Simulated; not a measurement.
YPd₃: do energies and stresses tell the same story?

Theory: DFT PBEsol, scalar-relativistic, plane waves, PAW.

Settings: cutoff 420 eV, Γ-centred mesh 10×10×10 on the computed 4-atom cell, Gaussian smearing of 0.10 eV; no spin polarisation.

Relaxed cell: Pm-3m, a = 4.057 Å, b = 4.057 Å, c = 4.057 Å, α = 90.00°, β = 90.00°, γ = 90.00°, 4 atoms in the primitive cell. Whether it is the stable form of this composition wasn't checked.

Energies at zero smearing and pressures from the stress tensor, at volumes with shape and atoms relaxed:
```json
{"V (Å³/atom)": "14.693", "E − E(first) (meV/atom)": "0.00", "P (GPa)": "25.52"}
{"V (Å³/atom)": "15.194", "E − E(first) (meV/atom)": "-66.64", "P (GPa)": "17.35"}
{"V (Å³/atom)": "15.695", "E − E(first) (meV/atom)": "-109.87", "P (GPa)": "10.51"}
{"V (Å³/atom)": "16.196", "E − E(first) (meV/atom)": "-133.46", "P (GPa)": "4.77"}
{"V (Å³/atom)": "16.696", "E − E(first) (meV/atom)": "-140.62", "P (GPa)": "-0.03"}
{"V (Å³/atom)": "17.197", "E − E(first) (meV/atom)": "-134.04", "P (GPa)": "-4.04"}
{"V (Å³/atom)": "17.698", "E − E(first) (meV/atom)": "-115.99", "P (GPa)": "-7.40"}
{"V (Å³/atom)": "18.366", "E − E(first) (meV/atom)": "-77.32", "P (GPa)": "-11.03"}
```

Problem. Check P = −dE/dV between neighbouring volumes, and get the bulk modulus from the pressures alone.

Solution. With 1 eV/Å³ = 160.2 GPa:
```json
{"middle V (Å³/atom)": "14.943", "−ΔE/ΔV (GPa)": "21.316", "mean P (GPa)": "21.434"}
{"middle V (Å³/atom)": "15.444", "−ΔE/ΔV (GPa)": "13.828", "mean P (GPa)": "13.927"}
{"middle V (Å³/atom)": "15.945", "−ΔE/ΔV (GPa)": "7.546", "mean P (GPa)": "7.639"}
{"middle V (Å³/atom)": "16.446", "−ΔE/ΔV (GPa)": "2.289", "mean P (GPa)": "2.373"}
{"middle V (Å³/atom)": "16.947", "−ΔE/ΔV (GPa)": "-2.106", "mean P (GPa)": "-2.034"}
{"middle V (Å³/atom)": "17.448", "−ΔE/ΔV (GPa)": "-5.771", "mean P (GPa)": "-5.720"}
{"middle V (Å³/atom)": "18.032", "−ΔE/ΔV (GPa)": "-9.276", "mean P (GPa)": "-9.216"}
```

The two differ by 0.12 GPa at most. The mean of two end pressures misses the average over a step by about ΔV² P″/12, up to 0.12 GPa here; with that taken off 0.01 GPa remains. Around V = 16.696 Å³/atom, the two neighbours give B = −V ΔP/ΔV = 16.696 × 8.81 / 1.002 = 146.9 GPa, against B0 = 146.1 GPa from the Birch–Murnaghan fit of the energies.

Wall time of the runs with 4 atoms in the input, where recorded: PBEsol single point (8 runs), 1.7 to 16 s each on one thread of AMD EPYC 9R45 (Zen 5); PBEsol cell relaxation, 32 s on one thread of Arm Neoverse V1. Launch command of the longest: `dft run input.yaml --threads 1 --pin off --max-ram 3072MiB --backend cpu --events-out ev --progress --plain --runs-dir out`. This isn't a like-for-like benchmark. The hosts were shared with other jobs. The program was a development build.
